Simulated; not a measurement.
The system is SiO2.

```
CELL_PARAMETERS angstrom
5.06052 0.00000 0.00000
-2.53026 4.38254 0.00000
0.00000 0.00000 5.54135
ATOMIC_POSITIONS crystal
Si 0.50000 0.00000 0.00000
Si 0.50000 0.50000 0.66667
Si 0.00000 0.50000 0.33333
O 0.20861 0.79139 0.16667
O 0.20861 0.41721 0.50000
O 0.41721 0.20861 0.83333
O 0.79139 0.20861 0.16667
O 0.79139 0.58279 0.50000
O 0.58279 0.79139 0.83333
```

The cell comes from a database or a generator and needn't be the stable form of this composition.

Base run:

| Property | Result |
| --- | --- |
| Program | unnamed code |
| Functional | LDA |
| Potentials or basis | built-in PAW |
| Cutoff | 420 eV |
| Density cutoff | 1680 eV |
| k mesh | 6 × 6 × 5 |
| Occupations | fermi-dirac, width 0.05 eV |
| Spin | no spin polarisation |

Its results: band gap on the k mesh 5.44 eV, indirect (least direct gap 5.64 eV); pressure -1.7 GPa; largest force 0.020 eV/Å.

Question: After a change of settings the same cell gave: band gap on the k mesh 6.30 eV, indirect (least direct gap 6.49 eV); pressure 0.1 GPa; largest force 0.031 eV/Å. Which change was it?
A. functional from LDA to PBEsol
B. functional from LDA to r2SCAN; cutoff from 420 eV to 500 eV; density cutoff from 1680 eV to 2000 eV
C. k mesh from 6 × 6 × 5 to 6 × 6 × 6; occupations from fermi-dirac, width 0.05 eV to fixed; potential files from those of the base run to others of the same set

Answer: B.

r2SCAN gives the wider gap, since meta-GGAs in the generalised Kohn-Sham scheme recover part of the derivative discontinuity.

Caveats: the PAW data sets come from PBE, with cores solved anew for the run's functional, which leaves a small shift of forces and pressure.

Not every run made on this cell is shown here.

Run times: 6 timed runs behind this (inputs of 9 atoms) took 4.3 to 24 s of wall time each (median 15 s), on 2 to 4 threads of various AMD EPYC and Arm Neoverse processors, plus one NVIDIA H100 GPU for 2 of the runs. For example: LDA band structure (2 runs), 4.3 to 14 s each on 2 to 4 threads; r2SCAN band structure, 13 s on 4 threads; PBEsol band structure, 15 s on 4 threads. Each time covers all that its run computed. The hosts were shared, so the times are rough. The program was a development build.
